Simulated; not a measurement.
# Ca2MgN2: convergence with k mesh

The system is Ca2MgN2.

```
Ca Mg N
1.0
     3.10553   -1.79874    0.00000
     3.10553    1.79874    0.00000
    -0.01191    0.00000    8.23097
Ca Mg N
2 1 2
Direct
  0.33491 0.33404 0.71718
  0.67045 0.65804 0.27787
  0.00029 0.98808 0.00173
  0.34429 0.32612 0.15672
  0.66570 0.65827 0.84409
```

The cell comes from a database or a generator and needn't be the stable form of this composition.

The cell isn't the ideal one: atoms moved at random, drawn with an rms of 0.05 Å.

| Property | Result |
| --- | --- |
| Program | unnamed code |
| Task | convergence study |
| Functional | r2SCAN |
| Potentials or basis | built-in PAW |
| Cutoff | 500 eV (not typed: the program's choice for these potentials) |
| k mesh | 3 × 3 × 1 |
| Occupations | methfessel-paxton, width 0.1 eV |
| Spin | no spin polarisation |

These are the settings of the first run; the series varies k mesh, with any setting tied to it.

Hardware: 2 threads of Arm Neoverse V2, on a shared host.

Task: The values tried are 3 × 3 × 1, 3 × 3 × 2, 4 × 4 × 2, 5 × 5 × 2, 6 × 6 × 3, 8 × 8 × 3, 10 × 10 × 4, 12 × 12 × 5, 14 × 14 × 6, loosest first. From which on does the largest force stay within 0.005 eV/Å of the tightest run that finished?

Result: From 10 × 10 × 4 on.

```tsv
k mesh	energy less the tightest run, at zero smearing (meV/atom)	pressure (GPa)	largest force (eV/Å)	SCF cycles	CPU time (s)	peak memory (GiB)
3 × 3 × 1	30.50	-2.47	0.812	9	7.6	0.48
3 × 3 × 2	13.96	-2.41	0.888	9	9.4	0.48
4 × 4 × 2	-0.17	-2.62	0.841	9	13	0.49
5 × 5 × 2	0.98	-2.52	0.814	10	17	0.5
6 × 6 × 3	0.37	-2.53	0.811	9	28	0.53
8 × 8 × 3	-0.47	-2.55	0.822	10	48	0.59
10 × 10 × 4	-0.22	-2.53	0.815	10	95	0.79
12 × 12 × 5	0.08	-2.52	0.813	10	160	1.1
14 × 14 × 6	0.00	-2.53	0.814	10	260	1.5
```

Against the tightest run, the energy stays within 1 meV/atom from 4 × 4 × 2 on; the pressure stays within 0.1 GPa from 4 × 4 × 2 on. Meshes of other sizes hit other points, so gaps and Fermi surfaces needn't settle smoothly. The tightest run that finished is the yardstick and may itself not be fully converged.

Caveat, for the tightest run too: the PAW data sets come from PBE, with cores solved anew for the run's functional, which leaves a small shift of forces and pressure.
